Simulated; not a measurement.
LiMoN₂: energy above lowest point against volume scale

All results are calculated. Free energy against uniform scaling of the volume at fixed shape and fractions; periodic cell, basis, potentials, k mesh and filling as listed.

The cell before it is scaled or strained (space group R3m, No. 160):
```
LiMoN2
1.0
      1.4457     0.8347     5.2990
     -1.4457     0.8347     5.2990
      0.0000    -1.6693     5.2990
Li Mo N
1 1 2
Direct
  0.41360 0.41360 0.41360
  0.58592 0.58592 0.58592
  0.84263 0.84263 0.84263
  0.99655 0.99655 0.99655
```

Settings of every row: functional PBEsol; dispersion none; potentials PAW; wave cutoff 500 eV; density cutoff 2000 eV; k mesh 9x9x9; k shift 0x0x0; occupations methfessel paxton; smearing width 0.01 eV; spin none; SCF threshold exponent -6.

Limits: coarse k mesh, up to 40 meV an atom off; odd electron count without spin; the cell comes from a prototype or a list of computed structures and needn't be the stable phase.

```csv
row,volume scale,V (Å³/atom),energy above lowest point (meV/atom)
1,0.88,8.44,101.1
2,0.92,8.824,34.4
3,0.96,9.208,3
4,1,9.591,0
5,1.04,9.975,?
6,1.08,10.359,58.4
7,1.12,10.742,111.6
```

Question: what energy above lowest point should row 5 give?

Worked fit of energy above lowest point. Take u = (V_r/V)^(2/3) − 1 with V_r = 9.3995 Å³ an atom, which is twice the finite (Eulerian) strain; such expansions in the strain, on which the Birch-Murnaghan equation of state is built, carry the rest volume and the bulk modulus. The shown rows have u = 0.07442, 0.04302, 0.01382, -0.01336, -0.06274, -0.08516. Least squares give energy above lowest point = −1.65 + 101.1 × u + 17014 × u² + 2442 × u³ meV/atom; a parabola predicts inner rows, each left out in turn, worse (root mean square 0.37 against 0.053 meV/atom). All shown rows lie on it to the printed digit. Its lowest point lies at u = -0.0030, or V = 9.442 Å³ an atom, and the curvature there gives the bulk modulus at fixed shape and fractions, B = (4/9)(1 + u)² E″(u)/V = 255 GPa. Letting shape and atoms relax would as a rule lower it, by much in layered, chain or molecular crystals. The withheld row has u = -0.03884, so the fit gives −1.65 + 101.1 × (-0.03884) + 17014 × (-0.03884)² + 2442 × (-0.03884)³ = 19.9 meV/atom.

The calculation gave 19.9 meV/atom. The fit meets it to the printed digit.

Cost: 7 timed runs behind this (inputs of 4 atoms) took 6 to 7.3 s of wall time each (median 6.5 s), on one thread of Arm Neoverse V2. The hosts were shared, so the times are rough. The program was a development build.
